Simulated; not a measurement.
# Does ZnCdSe2 in R3m form from CdSe and ZnSe?

Plane-wave DFT with scalar-relativistic PAW potentials, cutoff 420 eV, Γ-centred meshes chosen by cell and gap, Gaussian smearing with energies taken to zero width. Every cell was relaxed (cell and atoms) in a run of its own, within the symmetry of its start. Functional: PBE+D3(BJ).

The ternary relaxed to R3m, 4 atoms in the computed cell, a = 4.146 Å, c = 20.536 Å; sites (symmetry × multiplicity) Zn 3m × 3, Cd 3m × 3, Se 3m × 3 + 3m × 3.

Total energies hold large constants for each element; a whole number of eV per atom of each element is taken off below, which cancels in a balanced reaction.

| compound | lowest structure computed | structures tried | V (Å³/atom) | gap on mesh (eV) | E (eV per formula unit, common shift removed) |
| --- | --- | --- | --- | --- | --- |
| ZnCdSe2 | R3m | 1 | 25.47 | 0.70 | -4.4834 |
| CdSe | F-43m | 2 | 28.53 | 0.58 | -2.4094 |
| ZnSe | F-43m | 2 | 22.60 | 1.32 | -2.1713 |

Task: Balance the reaction and work out its energy at 0 K.

Result: The balance is CdSe + ZnSe → ZnCdSe2. ΔE = 0.097 eV per formula unit, 24 meV/atom, and the volume changes by -0.4 %. This form of the ternary lies above these binaries, so at 0 K it is at best metastable, by at least this much: a few tens of meV per atom are within reach of entropy at synthesis temperatures (k_BT is 86 meV at 1000 K), though mixing entropy favours a disordered solid solution, not this ordered cell. A lower form of a binary that wasn't tried would raise the value, and a lower form of the ternary would lower it. This functional puts CdSe lowest in F-43m, which isn't its usual phase at room temperature.

An odd mesh misses points on the zone edge, so a gap read on it can be too wide.

Run times: 3 timed runs behind this (PBE+D3(BJ) cell relaxation; inputs of 2 to 4 atoms) needed 17 to 80 s of wall time each, on 1 to 4 threads of various Arm Neoverse and Intel Xeon processors. Launch command of the longest: `dft run input.yaml --threads 1 --pin off --max-ram 2560MiB --backend cpu --events-out ev --progress --plain --runs-dir out`. The hosts were shared, and the program was a development build.
